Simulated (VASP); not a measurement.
Crystal: PbO (Litharge).

```
Pb O
1.0
     3.99000    0.00000    0.00000
     0.00000    3.99000    0.00000
     0.00000    0.00000    5.01000
Pb O
2 2
Cartesian
  1.9950 0.0000 3.8076
  0.0000 1.9950 1.2024
  1.9950 1.9950 0.0000
  0.0000 0.0000 0.0000
```

Base run:

| Property | Result |
| --- | --- |
| Program | VASP 6.6.1 |
| Functional | PBE0 |
| Potentials or basis | VASP PAW PBE potentials, release 64 (Pb_d, O) |
| Cutoff | 520 eV |
| k mesh | 6 × 6 × 4 |
| Occupations | gaussian, width 0.02 eV |
| Spin | no spin polarisation |

Its results: band gap on the k mesh 2.46 eV, indirect (least direct gap 3.90 eV); pressure -0.8 GPa; largest force 0.591 eV/Å.

Task: The run is repeated on the same cell with these changes: functional from PBE0 to HSE06. What comes out?

Result: Band gap on the k mesh 1.83 eV, indirect (least direct gap 3.23 eV); pressure -0.7 GPa; largest force 0.590 eV/Å.

Caveats: the PAW data sets were made with another functional, which shifts forces and pressure a little; spin-orbit coupling is left out, which as a rule narrows the gap of such compounds by several tenths of an eV.

Wall time of the runs with 4 atoms in the input: PBE0 band structure, 53 min; HSE06 band structure, 54 min. They ran on 4 MPI ranks of AMD EPYC 9R45 (Zen 5). Launch command: `mpirun -np 4 vasp_std > vasp.out`. Each time covers all that its run computed. The hosts were shared with other jobs.
